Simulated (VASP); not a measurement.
Here is a VASP 6.6.1 calculation.

File INCAR:

```
ALGO     = Normal         # electronic algorithm
EDIFF    = 1E-6           # SCF threshold, eV
ENCUT    = 450            # plane-wave cutoff, eV
GGA      = PE             # functional
ISIF     = 2              # what is computed and relaxed
ISMEAR   = 0              # smearing method
LASPH    = True           # aspherical terms in the spheres
LCHARG   = True           # write CHGCAR
LELF     = True           # ELF
LREAL    = False          # projectors in reciprocal space
LVHAR    = True         
LWAVE    = False          # write WAVECAR
NELM     = 60             # most SCF steps
PREC     = Accurate       # precision mode
SIGMA    = 0.02           # smearing width, eV
```

KPOINTS

```
k-points
0
Gamma
  4 4 4
```

Contents of POSCAR:

```
Cs2O
1.0
    2.1280000000      1.2286013728      6.3300000000
   -2.1280000000      1.2286013728      6.3300000000
    0.0000000000     -2.4572027457      6.3300000000
Cs O
2 1
Direct
    0.7440000000      0.7440000000      0.7440000000
    0.2560000000      0.2560000000      0.2560000000
    0.0000000000      0.0000000000      0.0000000000
```

Potentials or basis: VASP PAW PBE potentials, release 64 (Cs_sv_GW, O_GW).

Command:

```console
$ cat potpaw_PBE.64/Cs_sv_GW/POTCAR potpaw_PBE.64/O_GW/POTCAR > POTCAR
$ mpirun -np 1 vasp_std > vasp.out
```

Question: What does it give for the band gap on the k mesh?

Answer: 1.13 eV, indirect (least direct gap 1.75 eV).

Question: Predict the largest force.

Answer: 0.028 eV/Å.

Forces in eV/Å, atoms in the order of the input:
```
Cs   0.000  0.000  0.028
Cs   0.000  0.000 -0.028
O    0.000  0.000  0.000
```

Caveat: the k mesh is coarse (spacing up to 0.43 Å⁻¹), so the values aren't converged; spin-orbit coupling is left out, which moves the levels of the heavy elements. A hybrid or GW would open this gap; PBE tends to underestimate it.

Cost: the PBE single point behind this (3 atoms in its input) needed 40 s (wall time) on one MPI rank of Intel Xeon 6975P-C (Granite Rapids). The host was shared, so the time is rough.
